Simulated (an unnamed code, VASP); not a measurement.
LiBr in VASP and in the unnamed code

INCAR

```
ALGO = Normal
EDIFF = 1E-6
EDIFFG = -0.01
ENCUT = 600
GGA = PE
IBRION = 2
ISIF = 3
ISMEAR = 0
LASPH = True
LCHARG = False
LREAL = False
LWAVE = False
NELM = 60
NSW = 100
PREC = Accurate
SIGMA = 0.02
```

The input KPOINTS:

```
k-points
0
Gamma
  6 6 4
```

The input POSCAR:

```
LiBr
1.0
    4.1398711200      0.0000000000      0.0000000000
   -2.0699355600      3.5852334500      0.0000000000
    0.0000000000      0.0000000000      6.6932916600
Li Br
2 2
Direct
    0.6666666900      0.3333333400      0.8768752200
    0.3333333400      0.6666666900      0.3768752500
    0.6666666900      0.3333333400      0.4981227500
    0.3333333400      0.6666666900      0.9981227500
```

Input for the unnamed code:

```yaml
crystal:
  lattice:
    - [4.13987112, 0.0, 0.0]
    - [-2.06993556, 3.58523345, 0.0]
    - [0.0, 0.0, 6.69329166]
  atoms:
    - { symbol: Li, position: [0.66666669, 0.33333334, 0.87687522] }
    - { symbol: Li, position: [0.33333334, 0.66666669, 0.37687525] }
    - { symbol: Br, position: [0.66666669, 0.33333334, 0.49812275] }
    - { symbol: Br, position: [0.33333334, 0.66666669, 0.99812275] }
basis:
  ecutwfc: 420
kpoints:
  mp_grid: { grid: [6, 6, 4] }
hamiltonian:
  xc: pbe
scf:
  occupations: { method: gaussian, width: 0.02 }
output:
  forces: true
  stress: true
  eigenvalues: true
  write_density: true
  write_potential: true
  elf: true
  volumetric_format: npy
relax:
  adjacent_minimum: "off"
  f_tol: 0.01
  max_steps: 80
  cell: { stress_tol: 0.05 }
```

Alike in both runs: task relaxation of cell and atoms; functional PBE; k mesh 6 × 6 × 4; occupations gaussian, width 0.02 eV; no spin polarisation.

```csv
,VASP,unnamed code
version,VASP 6.6.1,unnamed code
potentials or method,"VASP PAW PBE potentials, release 64 (Li_sv, Br)","scalar-relativistic, plane waves, PAW"
plane-wave cutoff (eV),600,420
valence electrons in the cell,20,20
```

```tsv
	VASP	unnamed code	unnamed code less VASP
gap on the k mesh at the Fermi level, each at its own relaxed structure (eV)	4.93	4.92	-0.018
relaxed volume (Å³/atom)	25.56	25.65	+0.085
relaxed cell length with the largest relative difference (Å)	4.183	4.189	+0.0066
energy change over the relaxation (meV/atom)	-1	-2	-0.2
```

The unnamed code warned: «structure_snapped_to_symmetry».

Caveats: the cutoff is under 1.25 times the usual one of these potentials, so pressure, stress and relaxed cells hold a basis-set (Pulay) error (VASP). A k mesh can miss the band edges. Expect the measured gap to be larger: semilocal functionals such as PBE lack the derivative discontinuity.

How long it took:

|  | VASP | unnamed code |
| --- | --- | --- |
| wall time | not given | 13 s |
| run on | 1 core | 1 thread |
| processor | AMD EPYC 9R14 (Zen 4) | AMD EPYC 7R43 (Zen 3) |
| launch command | `mpirun -np 1 vasp_std > vasp.out` | `dft run input.yaml --threads 1 --pin off --max-ram 2048MiB --backend cpu --events-out ev --progress --plain --runs-dir out` |

Each time is that of a single run on a shared host, so it is rough. The unnamed code's time covers its whole relaxation, of 4 steps. The unnamed code was a development build.
